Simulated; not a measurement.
Input and command of a calculation (plane waves; scalar-relativistic PAW potentials unless the input names others):

```yaml
crystal:
  lattice:
    - [5.205089413, 0.0, 0.0]
    - [-2.6025447065, 4.5077396606, 0.0]
    - [0.0, 0.0, 2.9035873944]
  atoms:
    - { symbol: Ta, position: [0.0, 0.0, 0.0] }
    - { symbol: Ta, position: [0.3333333333, 0.6666666667, 0.5] }
    - { symbol: Ta, position: [0.6666666667, 0.3333333333, 0.5] }
    - { symbol: "N", position: [0.5062438889, 0.0, 0.0] }
    - { symbol: "N", position: [0.4937561111, 0.4937561111, 0.0] }
    - { symbol: "N", position: [0.0, 0.5062438889, 0.0] }
basis:
  ecutwfc: 420
kpoints:
  mp_grid: { grid: [12, 11, 17] }
hamiltonian:
  xc: pbesol
scf:
  occupations: { method: gaussian, width: 0.15 }
  max_iter: 100
output:
  forces: true
  eigenvalues: true
  stress: true
```

```bash
dft run input.yaml --threads 2 --pin off --max-ram 5120MiB --backend cpu --events-out ev --progress --plain --runs-dir out
```

Abridged log:
```
Warning: crystal.symmetry: narrowed to the stabiliser of the k-point mesh — unitary ops 12 → 2; excluded 10 operations that carry a point of the 12×11×17 mesh (shift [0, 0, 0]) off the mesh (the run samples exactly the mesh kpoints.mp_grid names, as under crystal.symmetry.detect: false, and its converged state has the mesh's symmetry, not the crystal's; ε∞, the Born charges and the force constants of a linear response (`dielectric:` by the response, `phonons.method: dfpt`) are averaged over those of the crystal's operations that the state keeps within a tolerance, where `mesh_tensors`, `unaver ...
Pseudopotentials: kind: paw
Pseudopotential: Ta, paw, valence charge 13, recommended cutoff 420 eV (normal)
Pseudopotential: N, paw, valence charge 5, recommended cutoff 420 eV (normal)
Functional definition: PBEsol
Crystal: 6 atoms, lattice volume = 68.127 Å³
Basis set: ecut = 420 eV, 1287 PW (Γ), exchange–correlation on 72×72×40 points (8 copies of the dense FFT grid, shifted against one another)
Bands: 33, of which v1, the nominal top of the filled ones, is band 27 counted from 1 (26 counted from 0)
Symmetry: 2 space group operations
k-points: 603 of 2244 (time reversal used)
Initial density: superposition of atomic densities (neutral atoms: chi_scale 0, normalization atom), corrected by the library's trained network
Initial wavefunctions: pseudopotential atomic-orbital guess
Functional: x = pbesol(κ = 0.804, μ = 0.12345679), c = pbesol(β = 0.046)
SCF iter   1: F=—  HF=-30560.309199 eV  |F-HF|=—  |Δ(HF+E_count)|=         —  Δρ=1.17e-2  dr2=1.34e-1  ethr=1.77e-3  ⟨swp⟩=5.0  Hψ=80104  notcnv=0
SCF iter   2: F=—  HF=-30560.288282 eV  |F-HF|=—  |Δ(HF+E_count)|=   2.09e-2  Δρ=4.17e-3  dr2=1.38e-2  ethr=2.49e-4  ⟨swp⟩=1.1  Hψ=24814  notcnv=0  defer=7
SCF iter   3: F=—  HF=-30560.285793 eV  |F-HF|=—  |Δ(HF+E_count)|=   2.49e-3  Δρ=1.94e-3  dr2=2.82e-3  ethr=2.55e-5  ⟨swp⟩=2.2  Hψ=23060  notcnv=0  defer=7
SCF iter   4: F=—  HF=-30560.285119 eV  |F-HF|=—  |Δ(HF+E_count)|=   6.74e-4  Δρ=4.90e-4  dr2=1.52e-4  ethr=5.21e-6  ⟨swp⟩=2.0  Hψ=26698  notcnv=0  defer=7
SCF iter   5: F=—  HF=-30560.285082 eV  |F-HF|=—  |Δ(HF+E_count)|=   3.76e-5  Δρ=1.30e-4  dr2=7.25e-6  ethr=2.81e-7  ⟨swp⟩=2.0  Hψ=28107  notcnv=0  defer=7
SCF iter   6: F=—  HF=-30560.285133 eV  |F-HF|=—  |Δ(HF+E_count)|=   5.08e-5  Δρ=1.97e-5  dr2=3.06e-7  ethr=1.34e-8  ⟨swp⟩=2.9  Hψ=35658  notcnv=0  defer=7
SCF iter   7: F=-30560.285132 eV  HF=-30560.285132 eV  |F-HF|=2.36e-9  |Δ(HF+E_count)|=   3.64e-8  Δρ=2.86e-6  dr2=5.12e-9  ethr=1.85e-10  ⟨swp⟩=9.6  Hψ=80749  notcnv=0
SCF 1 converged in 7 iterations: F = -30560.285132 eV  dr2 = 5.12e-9
SCF converged after 7 iterations
Free energy (F): -30560.285132 eV
Harris-Foulkes:  -30560.285132 eV  (|F-HF|=2.36e-9)
Internal energy: -30560.277010 eV  (E = F + TS)
E sigma→0 (E₀):  -30560.281071 eV
Entropy (-TS):   -0.008122 eV (-1.354 meV/atom)
Fermi energy:    19.365169 eV
--- Forces (eV/Å), atoms counted from 1 ---
  atom   1  Ta    -0.00007885    -0.00007889     0.00000000
  atom   2  Ta    -0.00061057     0.00157437     0.00000000
  atom   3  Ta     0.00036506    -0.00163084     0.00000000
  atom   4  N      0.48878131     0.00003213     0.00000000
  atom   5  N     -0.24421775    -0.42278705     0.00000000
  atom   6  N     -0.24423918     0.42289025     0.00000000
--- Stress (GPa, compression-positive) ---
       -0.297834       0.013745       0.000000
        0.013745      -0.341808       0.000000
        0.000000       0.000000       0.487214
  P = ⅓ Tr σ = -0.0508 GPa (-0.508 kbar)
```

One setting here is unusual or wrong in general: a mesh that breaks the symmetry (kpoints.mp_grid.grid: [12, 12, 16] → [12, 11, 17]). For this cell it did little harm to the result: the run converged in 7 SCF iterations (reference: 7) with an energy at zero smearing 0.38 meV/atom below the reference's, pressure -0.05 GPa, largest force 0.489 eV/Å, no gap on the mesh. The program drops the symmetry operations that the mesh breaks, which leaves more k-points to solve, 603 here. A reference run from the same start on usual settings converged with pressure -0.08 GPa, largest force 0.493 eV/Å, no gap on the mesh.

The run took 93 s on 2 threads of Intel(R) Xeon(R) Processor @ 2.50GHz (Skylake/Cascade Lake) (shared host), peak memory 1.2 GiB.